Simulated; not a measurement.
The cell comes from COD entry 1010117, which wasn't checked; take it as a given geometry. It is an old determination, and later ones may differ. The listed cell was then made from it by scaling, straining or moving an atom.

MnSe: DFT, PBE, PAW with the program's default frozen-core files, scalar-relativistic.

The relaxation starts from this cell:

```
CELL_PARAMETERS angstrom
0.00000 2.94829 2.94829
2.94829 0.00000 2.94829
2.94829 2.94829 0.00000
ATOMIC_POSITIONS crystal
Mn 0.00000 0.00000 0.00000
Se 0.25000 0.25000 0.25000
```

Output:

```
Engine: dft
Pseudopotentials: kind: paw
Pseudopotential: Mn, paw, valence charge 15, recommended cutoff 420 eV (normal)
Pseudopotential: Se, paw, valence charge 16, recommended cutoff 420 eV (normal)
Functional definition: PBE
  parameter kappa = 0.804
  parameter beta = 0.06672455060314922
  exchange = pbe_x(kappa = kappa, mu = beta*pi^2/3)
  correlation = pbe_c(beta = beta)
Crystal: 2 atoms, lattice volume = 51.256 Å³
Basis set: ecut = 420 eV, 965 PW (Γ), exchange–correlation on 60×60×60 points (8 copies of the dense FFT grid, shifted against one another)
Bands: 22, of which v1, the nominal top of the filled ones, is band 16 counted from 1 (15 counted from 0)
Symmetry: 24 space group operations
Space group: F-43m (ITA 216), of the structure as read, at distance tolerance 3.7e-5 Å
Magnetic group: BNS 216.74 (UNI 1576), of the structure as read, at distance tolerance 3.7e-5 Å
k-points: 47 of 1000 (time reversal used)
Non-local potential: Mn, projectors of the file, l = 0: 3, l = 1: 2, l = 2: 3, l = 3: 1
Non-local potential: Se, projectors of the file, l = 0: 2, l = 1: 2, l = 2: 3, l = 3: 1
PAW form: soft (Blöchl's): semilocal exchange-correlation on the pseudo side does not see the compensation charge
PAW one-centre angular grid: Mn, 590 points (default); XC on 64 Gauss nodes
PAW one-centre angular grid: Se, 590 points (default); XC on 64 Gauss nodes
Initial density: superposition of atomic densities (chi_scale 0.1, normalization cell, long waves kept (reshape's long-wave potential 0.00 eV rms))
Starting moments: Σ|m| = 4 μB on 1 of 2 sites
Initial wavefunctions: pseudopotential atomic-orbital guess
Functional: x = pbe(κ = 0.804, μ = 0.2195149727645171), c = pbe(β = 0.06672455060314922)
SCF iter   1: F=—  HF=-9369.268694 eV  |F-HF|=—  |Δ(HF+E_count)|=         —  Δρ=8.67e-2 (↑8.67e-2 ↓4.67e-2)  dr2=9.61e0  dr2_m=2.54e-1  M=4.276 μB ∫|m|=4.278 μB  β_m=0.30  ethr=3.10e-3  ⟨swp⟩=5.4  Hψ=8614  notcnv=0
Mixer restart at iter 1: flushing history
preconditioner: auto → Kerker (q_TF=auto, 2.509 Å⁻¹)  [metal: Δε(μ)=0.006 eV  Ē_g=8.533 eV  σ=0.050 eV  W_gap=0.03  n_scr=14 (ndim 8)  ℏωp=18.7 eV  f_vac=0.050  D(μ)=3.21/eV (n_scr^D=26)]
spin=Collinear: Kerker preconditioning applied to the charge; magnetization (m = ρ↑ − ρ↓) channel mixes plain (no charge-response kernel on spin).
SCF iter   2: F=—  HF=-9368.746801 eV  |F-HF|=—  |Δ(HF+E_count)|=   5.22e-1  Δρ=4.07e-2 (↑4.07e-2 ↓1.81e-2)  dr2=2.08e0  dr2_m=1.34e-1  M=4.497 μB ∫|m|=4.499 μB  β_m=0.40  ethr=3.10e-3  ⟨swp⟩=3.0  Hψ=5175  notcnv=0  defer=47
SCF iter   3: F=—  HF=-9368.581737 eV  |F-HF|=—  |Δ(HF+E_count)|=   1.65e-1  Δρ=1.64e-2 (↑1.64e-2 ↓1.19e-2)  dr2=3.07e-1  dr2_m=4.84e-2  M=4.685 μB ∫|m|=4.688 μB  β_m=0.62  ethr=3.10e-3  ⟨swp⟩=2.3  Hψ=3419  notcnv=0  defer=50
SCF iter   4: F=—  HF=-9368.536749 eV  |F-HF|=—  |Δ(HF+E_count)|=   4.50e-2  Δρ=1.02e-2 (↑4.07e-3 ↓1.02e-2)  dr2=7.31e-2  dr2_m=1.05e-2  M=4.915 μB ∫|m|=4.918 μB  β_m=0.81  ethr=9.91e-4  ⟨swp⟩=2.7  Hψ=3692  notcnv=0  defer=56
SCF iter   5: F=—  HF=-9368.575938 eV  |F-HF|=—  |Δ(HF+E_count)|=         —  Δρ=2.31e-3 (↑2.31e-3 ↓1.25e-3)  dr2=5.34e-3  dr2_m=5.35e-4  M=4.968 μB ∫|m|=4.970 μB  β_m=0.81  ethr=2.36e-4  ⟨swp⟩=2.9  Hψ=3784  notcnv=0  defer=56
Mixer restart at iter 5: flushing history
SCF iter   6: F=—  HF=-9368.578677 eV  |F-HF|=—  |Δ(HF+E_count)|=   2.74e-3  Δρ=8.66e-4 (↑7.31e-4 ↓8.66e-4)  dr2=8.84e-4  dr2_m=1.30e-4  M=4.959 μB ∫|m|=4.962 μB  β_m=0.77  ethr=1.72e-5  ⟨swp⟩=2.0  Hψ=3878  notcnv=0  defer=56
SCF iter   7: F=—  HF=-9368.579409 eV  |F-HF|=—  |Δ(HF+E_count)|=   7.32e-4  Δρ=5.97e-4 (↑3.58e-4 ↓5.97e-4)  dr2=6.12e-4  dr2_m=2.33e-5  M=4.958 μB ∫|m|=4.961 μB  β_m=0.88  ethr=2.85e-6  ⟨swp⟩=2.0  Hψ=3282  notcnv=0  defer=56
SCF iter   8: F=—  HF=-9368.580190 eV  |F-HF|=—  |Δ(HF+E_count)|=   7.80e-4  Δρ=3.31e-4 (↑3.31e-4 ↓1.95e-4)  dr2=1.29e-4  dr2_m=1.02e-5  M=4.956 μB ∫|m|=4.959 μB  β_m=0.94  ethr=1.97e-6  ⟨swp⟩=2.4  Hψ=3369  notcnv=0  defer=56
SCF iter   9: F=—  HF=-9368.580322 eV  |F-HF|=—  |Δ(HF+E_count)|=   1.33e-4  Δρ=1.24e-4 (↑1.24e-4 ↓8.85e-5)  dr2=3.55e-5  dr2_m=9.18e-7  M=4.956 μB ∫|m|=4.959 μB  β_m=0.97  ethr=4.17e-7  ⟨swp⟩=2.8  Hψ=3392  notcnv=0  defer=56
SCF iter  10: F=—  HF=-9368.580375 eV  |F-HF|=—  |Δ(HF+E_count)|=   5.24e-5  Δρ=1.16e-4 (↑1.11e-4 ↓1.16e-4)  dr2=2.34e-5  dr2_m=1.64e-7  M=4.957 μB ∫|m|=4.960 μB  β_m=0.81  ethr=1.14e-7  ⟨swp⟩=2.0  Hψ=3430  notcnv=0  defer=56
SCF iter  11: F=—  HF=-9368.580378 eV  |F-HF|=—  |Δ(HF+E_count)|=   2.93e-6  Δρ=2.68e-5 (↑1.53e-5 ↓2.68e-5)  dr2=1.13e-6  dr2_m=4.56e-8  M=4.957 μB ∫|m|=4.960 μB  β_m=0.91  ethr=7.54e-8  ⟨swp⟩=2.6  Hψ=3184  notcnv=0  defer=56
SCF iter  12: F=—  HF=-9368.580378 eV  |F-HF|=—  |Δ(HF+E_count)|=   3.34e-7  Δρ=7.98e-6 (↑7.98e-6 ↓3.03e-6)  dr2=4.98e-8  dr2_m=4.73e-9  M=4.957 μB ∫|m|=4.960 μB  β_m=0.95  ethr=3.65e-9  ⟨swp⟩=2.0  Hψ=2692  notcnv=0  defer=56
SCF iter  13: F=-9368.580378 eV  HF=-9368.580378 eV  |F-HF|=7.16e-9  |Δ(HF+E_count)|=   1.31e-8  Δρ=1.28e-6 (↑1.10e-6 ↓1.28e-6)  dr2=5.25e-9  dr2_m=2.35e-11  M=4.957 μB ∫|m|=4.960 μB  ethr=1.61e-10  ⟨swp⟩=5.0  Hψ=10724  notcnv=0
SCF 1 converged in 13 iterations: F = -9368.580378 eV  dr2 = 5.25e-9
  greatest PAW one-centre occupation: 1.003 electrons in one spin orbital (limit 2), on the Mn atom at site 0 (counted from 0), in its partial waves of l = 1
relax step   1: F+E_penalty+E_count = -9368.58037814 eV  Δ(F+E_penalty+E_count) = +0.000e0 eV  max|allowed force component| = 8.674e-17 eV/Å  Δτ_max = 0.0000 Å  P = +0.810 GPa  Ω = 51.256 Å³  (13 SCF iters, dr2 threshold 1.00e-7 eV, accepted)
Crystal: 2 atoms, lattice volume = 52.000 Å³
Initial density: handed on by an earlier stage of this run
Starting moments: Σ|m| = 4 μB on 1 of 2 sites; this step starts from the density that it was given
Initial wavefunctions: those handed on with the density
iter 1 solved again at ethr=2.08e-6 eV; its pass at ethr=3.10e-3 eV (dr2=6.46e-4 eV) is discarded
SCF iter   1: F=—  HF=-9368.582206 eV  |F-HF|=—  |Δ(HF+E_count)|=         —  Δρ=6.94e-4 (↑4.83e-4 ↓6.94e-4)  dr2=6.54e-4  dr2_m=9.45e-5  M=4.972 μB ∫|m|=4.975 μB  β_m=0.65  ethr=2.08e-6  ⟨swp⟩=1.3  Hψ=10820  notcnv=0
preconditioner: auto → none  [metal: Δε(μ)=0.100 eV  Ē_g=8.898 eV  σ=0.050 eV  W_gap=0.40  n_scr=8 (ndim 8)  ℏωp=18.6 eV  f_vac=0.143  D(μ)=0.40/eV (n_scr^D=0)]
SCF iter   2: F=—  HF=-9368.582557 eV  |F-HF|=—  |Δ(HF+E_count)|=   3.51e-4  Δρ=8.18e-4 (↑8.18e-4 ↓1.98e-4)  dr2=2.77e-4  dr2_m=8.39e-5  M=4.971 μB ∫|m|=4.974 μB  β_m=0.42  ethr=2.08e-6  ⟨swp⟩=2.1  Hψ=3786  notcnv=0
SCF iter   3: F=—  HF=-9368.582381 eV  |F-HF|=—  |Δ(HF+E_count)|=   1.75e-4  Δρ=2.39e-4 (↑2.14e-4 ↓2.39e-4)  dr2=2.07e-5  dr2_m=2.21e-5  M=4.972 μB ∫|m|=4.975 μB  β_m=0.53  ethr=8.95e-7  ⟨swp⟩=2.0  Hψ=3405  notcnv=0
SCF iter   4: F=—  HF=-9368.582437 eV  |F-HF|=—  |Δ(HF+E_count)|=   5.56e-5  Δρ=1.09e-4 (↑1.09e-4 ↓9.30e-5)  dr2=1.20e-6  dr2_m=4.64e-6  M=4.972 μB ∫|m|=4.975 μB  β_m=0.58  ethr=6.67e-8  ⟨swp⟩=2.0  Hψ=2630  notcnv=0
SCF iter   5: F=—  HF=-9368.582448 eV  |F-HF|=—  |Δ(HF+E_count)|=   1.08e-5  Δρ=3.49e-5 (↑1.46e-5 ↓3.49e-5)  dr2=2.84e-7  dr2_m=2.49e-7  M=4.972 μB ∫|m|=4.975 μB  β_m=0.69  ethr=3.88e-9  ⟨swp⟩=2.7  Hψ=3536  notcnv=0
SCF iter   6: F=—  HF=-9368.582450 eV  |F-HF|=—  |Δ(HF+E_count)|=   1.91e-6  Δρ=1.44e-5 (↑4.56e-6 ↓1.44e-5)  dr2=9.61e-8  dr2_m=3.72e-8  M=4.972 μB ∫|m|=4.975 μB  β_m=0.79  ethr=9.16e-10  ⟨swp⟩=2.0  Hψ=3414  notcnv=0
SCF iter   7: F=-9368.582450 eV  HF=-9368.582450 eV  |F-HF|=1.03e-8  |Δ(HF+E_count)|=   3.10e-7  Δρ=4.08e-6 (↑3.33e-6 ↓4.08e-6)  dr2=1.75e-8  dr2_m=2.44e-9  M=4.972 μB ∫|m|=4.975 μB  ethr=3.10e-10  ⟨swp⟩=5.0  Hψ=11595  notcnv=0
SCF 2 converged in 7 iterations: F = -9368.582450 eV  dr2 = 1.75e-8
relax step   2: F+E_penalty+E_count = -9368.58245004 eV  Δ(F+E_penalty+E_count) = -2.072e-3 eV  max|allowed force component| = 4.973e-17 eV/Å  Δτ_max = 0.0000 Å  P = +0.147 GPa  Ω = 52.000 Å³  energy of the carried Pulay correction = -1.419e-4 eV  (7 SCF iters, dr2 threshold 2.00e-7 eV, accepted)
Crystal: 2 atoms, lattice volume = 52.168 Å³
iter 1 solved again at ethr=9.19e-8 eV; its pass at ethr=3.10e-3 eV (dr2=2.85e-5 eV) is discarded
SCF iter   1: F=—  HF=-9368.582484 eV  |F-HF|=—  |Δ(HF+E_count)|=         —  Δρ=1.45e-4 (↑9.84e-5 ↓1.45e-4)  dr2=3.30e-5  dr2_m=3.47e-6  M=4.975 μB ∫|m|=4.978 μB  β_m=0.65  ethr=9.19e-8  ⟨swp⟩=2.0  Hψ=10445  notcnv=0
preconditioner: auto → none  [metal: Δε(μ)=0.100 eV  Ē_g=8.881 eV  σ=0.050 eV  W_gap=0.43  n_scr=8 (ndim 8)  ℏωp=18.5 eV  f_vac=0.143  D(μ)=0.37/eV (n_scr^D=0)]
SCF iter   2: F=—  HF=-9368.582502 eV  |F-HF|=—  |Δ(HF+E_count)|=   1.74e-5  Δρ=1.84e-4 (↑1.84e-4 ↓4.28e-5)  dr2=1.48e-5  dr2_m=3.96e-6  M=4.975 μB ∫|m|=4.978 μB  β_m=0.41  ethr=9.19e-8  ⟨swp⟩=2.0  Hψ=3213  notcnv=0
SCF iter   3: F=—  HF=-9368.582492 eV  |F-HF|=—  |Δ(HF+E_count)|=   9.24e-6  Δρ=4.99e-5 (↑4.99e-5 ↓4.97e-5)  dr2=1.01e-6  dr2_m=1.05e-6  M=4.975 μB ∫|m|=4.978 μB  β_m=0.53  ethr=4.79e-8  ⟨swp⟩=2.0  Hψ=3119  notcnv=0
SCF iter   4: F=—  HF=-9368.582495 eV  |F-HF|=—  |Δ(HF+E_count)|=   2.75e-6  Δρ=2.16e-5 (↑2.16e-5 ↓1.82e-5)  dr2=3.62e-8  dr2_m=1.82e-7  M=4.975 μB ∫|m|=4.978 μB  β_m=0.59  ethr=3.25e-9  ⟨swp⟩=2.0  Hψ=2636  notcnv=0
SCF iter   5: F=—  HF=-9368.582496 eV  |F-HF|=—  |Δ(HF+E_count)|=   4.46e-7  Δρ=7.03e-6 (↑3.06e-6 ↓7.03e-6)  dr2=1.19e-8  dr2_m=9.85e-9  M=4.975 μB ∫|m|=4.978 μB  β_m=0.71  ethr=1.17e-10  ⟨swp⟩=2.0  Hψ=3551  notcnv=0
SCF iter   6: F=-9368.582496 eV  HF=-9368.582496 eV  |F-HF|=2.07e-8  |Δ(HF+E_count)|=   8.70e-8  Δρ=6.08e-6 (↑1.05e-6 ↓6.08e-6)  dr2=2.67e-8  dr2_m=4.29e-9  M=4.975 μB ∫|m|=4.978 μB  ethr=3.82e-11  ⟨swp⟩=5.0  Hψ=11094  notcnv=0
SCF 3 converged in 6 iterations: F = -9368.582496 eV  dr2 = 2.67e-8
relax step   3: F+E_penalty+E_count = -9368.58249562 eV  Δ(F+E_penalty+E_count) = -4.557e-5 eV  max|allowed force component| = 2.891e-17 eV/Å  Δτ_max = 0.0000 Å  P = +0.000 GPa  Ω = 52.168 Å³  energy of the carried Pulay correction = -1.736e-4 eV  (6 SCF iters, dr2 threshold 5.40e-8 eV, accepted)
Initial wavefunctions: pseudopotential atomic-orbital guess (no wavefunctions were taken with the density)
iter 1 solved again at ethr=5.58e-8 eV; its pass at ethr=3.10e-3 eV (dr2=1.73e-5 eV) is discarded
SCF iter   1: F=—  HF=-9368.580755 eV  |F-HF|=—  |Δ(HF+E_count)|=         —  Δρ=1.57e-4 (↑1.56e-4 ↓1.57e-4)  dr2=1.49e-6  dr2_m=7.75e-8  M=4.975 μB ∫|m|=4.978 μB  β_m=0.65  ethr=5.58e-8  ⟨swp⟩=3.0  Hψ=14505  notcnv=0
preconditioner: auto → none  [metal: Δε(μ)=0.100 eV  Ē_g=8.880 eV  σ=0.050 eV  W_gap=0.43  n_scr=8 (ndim 8)  ℏωp=18.5 eV  f_vac=0.143  D(μ)=0.37/eV (n_scr^D=0)]
SCF iter   2: F=—  HF=-9368.582426 eV  |F-HF|=—  |Δ(HF+E_count)|=   1.67e-3  Δρ=5.55e-5 (↑5.55e-5 ↓5.54e-5)  dr2=3.96e-7  dr2_m=1.29e-8  M=4.975 μB ∫|m|=4.978 μB  β_m=0.49  ethr=4.80e-9  ⟨swp⟩=2.1  Hψ=2759  notcnv=0
SCF iter   3: F=—  HF=-9368.582586 eV  |F-HF|=—  |Δ(HF+E_count)|=   1.60e-4  Δρ=3.16e-5 (↑3.14e-5 ↓3.16e-5)  dr2=6.77e-8  dr2_m=5.11e-9  M=4.975 μB ∫|m|=4.978 μB  β_m=0.60  ethr=1.28e-9  ⟨swp⟩=2.0  Hψ=2704  notcnv=0
SCF iter   4: F=—  HF=-9368.582660 eV  |F-HF|=—  |Δ(HF+E_count)|=   7.32e-5  Δρ=7.11e-6 (↑7.00e-6 ↓7.11e-6)  dr2=4.84e-9  dr2_m=2.81e-9  M=4.975 μB ∫|m|=4.978 μB  β_m=0.72  ethr=2.18e-10  ⟨swp⟩=2.0  Hψ=2722  notcnv=0
SCF iter   5: F=—  HF=-9368.582663 eV  |F-HF|=—  |Δ(HF+E_count)|=   3.38e-6  Δρ=1.62e-6 (↑1.62e-6 ↓1.53e-6)  dr2=4.32e-10  dr2_m=1.07e-9  M=4.975 μB ∫|m|=4.978 μB  β_m=0.83  ethr=1.56e-11  ⟨swp⟩=2.0  Hψ=3316  notcnv=0
SCF iter   6: F=—  HF=-9368.582662 eV  |F-HF|=—  |Δ(HF+E_count)|=   6.66e-7  Δρ=5.92e-7 (↑4.23e-7 ↓5.92e-7)  dr2=1.01e-10  dr2_m=1.04e-10  M=4.975 μB ∫|m|=4.978 μB  β_m=0.91  ethr=1.39e-12  ⟨swp⟩=3.0  Hψ=3933  notcnv=0
SCF iter   7: F=—  HF=-9368.582662 eV  |F-HF|=—  |Δ(HF+E_count)|=   1.84e-9  Δρ=1.68e-7 (↑1.68e-7 ↓4.91e-8)  dr2=1.21e-11  dr2_m=4.42e-12  M=4.975 μB ∫|m|=4.978 μB  β_m=0.88  ethr=1.00e-12  ⟨swp⟩=2.0  Hψ=2705  notcnv=0
SCF iter   8: F=—  HF=-9368.582662 eV  |F-HF|=—  |Δ(HF+E_count)|=  2.91e-11  Δρ=1.74e-7 (↑1.74e-7 ↓1.48e-7)  dr2=4.77e-11  dr2_m=6.41e-13  M=4.975 μB ∫|m|=4.978 μB  β_m=0.65  ethr=1.00e-12  ⟨swp⟩=1.0  Hψ=2068  notcnv=0
SCF iter   9: F=-9368.582662 eV  HF=-9368.582662 eV  |F-HF|=0.00e0  |Δ(HF+E_count)|=  7.28e-12  Δρ=4.16e-8 (↑4.16e-8 ↓2.87e-8)  dr2=1.86e-12  dr2_m=8.02e-14  M=4.975 μB ∫|m|=4.978 μB  ethr=1.00e-12  ⟨swp⟩=3.6  Hψ=7811  notcnv=0
SCF 4 converged in 9 iterations: F = -9368.582662 eV  dr2 = 1.86e-12
relax step   4: F+E_penalty+E_count = -9368.58266240 eV  Δ(F+E_penalty+E_count) = -1.668e-4 eV  max|allowed force component| = 2.429e-17 eV/Å  Δτ_max = 0.0000 Å  P = -0.001 GPa  Ω = 52.168 Å³  stress off target by 7.48e-4 GPa  SCF on the basis re-selected at this cell (its energy is not comparable with the rows above)  (9 SCF iters)
basis re-selected at this cell: Δ(F+E_penalty+E_count) = -1.668e-4 eV, ΔP = -0.001 GPa vs the last step (what re-selecting the basis moved, of the pressure what is left beyond the Pulay correction that the steps carried, after the strain that the cell walked since its last selection, with what the two solves' SCF thresholds leave and, on support functions, any second-order correction that the steps lacked; it is no measure of the basis error at this ecutwfc). This SCF's stress stands 7.48e-4 GPa from its target on what of the cell is left free (relax.cell.stress_tol is 5.00e-2 GPa) and its largest allowed force component is 2.43e-17 eV/Å (relax.f_tol is 5.00e-3 eV/Å): within both
SCF converged after 9 iterations
Magnetization: 4.9752 μB (17.9876 up, 13.0124 down)
Absolute magnetization: 4.9753 μB (∫|ρ↑−ρ↓|, with the PAW one-centre terms)
Spin contamination: 0.0161 ħ² per cell (⟨S²⟩ above its minimum at these occupations)
Per-site moments (μB) at R_I (Å): [(4.300007183621183, 1.0594503123842276), (0.0945939209908903, 1.0594503123842276)]
Free energy (F): -9368.582662 eV
Harris-Foulkes:  -9368.582662 eV  (|F-HF|=0.00e0)
Internal energy: -9368.579183 eV  (E = F + TS)
E sigma→0 (E₀):  -9368.580923 eV
Entropy (-TS):   -0.003480 eV (-1.740 meV/atom)
Fermi energy:    7.645638 eV
--- Per-component energies (eV) ---
  E_band       = -753.626409
  E_kinetic    = 416.448855
  E_local      = -5231.359866  (includes V_loc(G=0)·N_el)
  E_nonlocal   = -343.810950
  E_hartree    = 2366.663373
  E_xc         = -214.622665
  E_vxc        = -239.246733  (∫ρ·V_xc dr)
  E_paw        = -3217.719183  (= ΣΔE_a)
  E_vpaw       = -88.983851  (= ΣTr[D̂ρ^β])
  E_aug_tail   = -0.000678  (compensation charges beyond the density's cutoff)
  E_ewald      = -3144.178067
  E_smearing   = -0.003480  (= −TS)
  E_closure    = -0.000000  (closes the sum)
  Σ components = -9368.582662   (vs F -9368.582662, Δ=0.00e0)
--- Forces (eV/Å), atoms counted from 1 ---
  atom   1  Mn     0.00000000    -0.00000000    -0.00000000
  atom   2  Se     0.00000000     0.00000000     0.00000000
  max |Σ_I F_I| component: 2.54e-17 eV/Å
--- Stress (GPa, compression-positive) ---
       -0.000748      -0.000000      -0.000000
       -0.000000      -0.000748       0.000000
       -0.000000       0.000000      -0.000748
  P = ⅓ Tr σ = -0.0007 GPa (-0.007 kbar)
--- PAW observables at the nuclei: V_zz in 10²¹ V/m², potentials from the cell's mean, atoms counted from 1 ---
  atom   1  Mn V_zz =    -0.000000   η = 0.0000   by run symmetry: forbidden
            electrostatic potential = -3025.825429 V   contact ρ = 87787.234042 e/Å³   contact ρ_s (e/Å³): all electrons -0.600663, valence +8.397358
  atom   2  Se V_zz =    -0.000000   η = 0.0000   by run symmetry: forbidden
            electrostatic potential = -4708.683793 V   contact ρ = 262871.364064 e/Å³   contact ρ_s (e/Å³): all electrons +3.149105, valence +2.973061
--- Band table (eV; the first three rows and the last of 94) ---
  k-point 0 ↑: bands = ["-74.5199", "-43.2679", "-43.2679", "-43.2679", "-40.0363", "-40.0363", "-40.0363", "-40.0331", "-40.0331", "-6.0968", "3.0634", "3.0634", "3.0634", "4.3051", "4.3051", "7.7276", "7.7276", "7.7276", "8.0495", "12.9162", "12.9162", "12.9162"]
  k-point 1 ↑: bands = ["-74.5199", "-43.2680", "-43.2679", "-43.2679", "-40.0364", "-40.0363", "-40.0363", "-40.0331", "-40.0331", "-6.0501", "2.9837", "3.0841", "3.0841", "4.3014", "4.3014", "6.9493", "7.6278", "7.6278", "8.7791", "12.8327", "13.0655", "13.0655"]
  k-point 2 ↑: bands = ["-74.5199", "-43.2682", "-43.2680", "-43.2680", "-40.0366", "-40.0364", "-40.0364", "-40.0331", "-40.0331", "-5.9235", "2.7844", "3.1360", "3.1360", "4.2998", "4.2998", "6.0516", "7.3801", "7.3801", "9.4670", "12.8888", "13.3595", "13.3595"]
  k-point 46 ↓: bands = ["-69.7895", "-40.0196", "-40.0195", "-40.0182", "-40.0143", "-40.0141", "-38.6262", "-38.6240", "-38.6238", "-5.2071", "3.4124", "3.9485", "4.5278", "7.7452", "8.1997", "8.6337", "8.8400", "9.2652", "12.9048", "13.9416", "15.0134", "15.4680"]
--- Relaxed structure (3 steps of the walk, 3 accepted, 1 SCFs on fresh bases) ---
  F+E_penalty+E_count = -9368.58266240 eV   max|allowed force component| = 2.429e-17 eV/Å   (the final SCF, on the basis selected at the relaxed cell)
  cell:  # Å, volume = 52.1685 Å³
    - [-4.331066227961252e-34, 2.965691748111839, 2.965691748111839]
    - [2.965691748111839, 2.063625673322714e-33, 2.965691748111839]
    - [2.965691748111839, 2.965691748111839, 2.9298389189149644e-33]
  atoms:
    - { symbol: Mn, position: [-2.8579049077960092e-34, 3.674449167166298e-34, 4.164375722788472e-34] }
    - { symbol: Se, position: [0.25, 0.25, 0.25] }
```

Timing: the run behind this (2 atoms in its input) took 49 s (wall time) on one thread of Arm Neoverse V1. The command was `dft run input.yaml --threads 1 --pin off --max-ram 3072MiB --backend cpu --events-out ev --progress --plain --runs-dir out`. The host was shared, so the time is rough. The program was a development build.
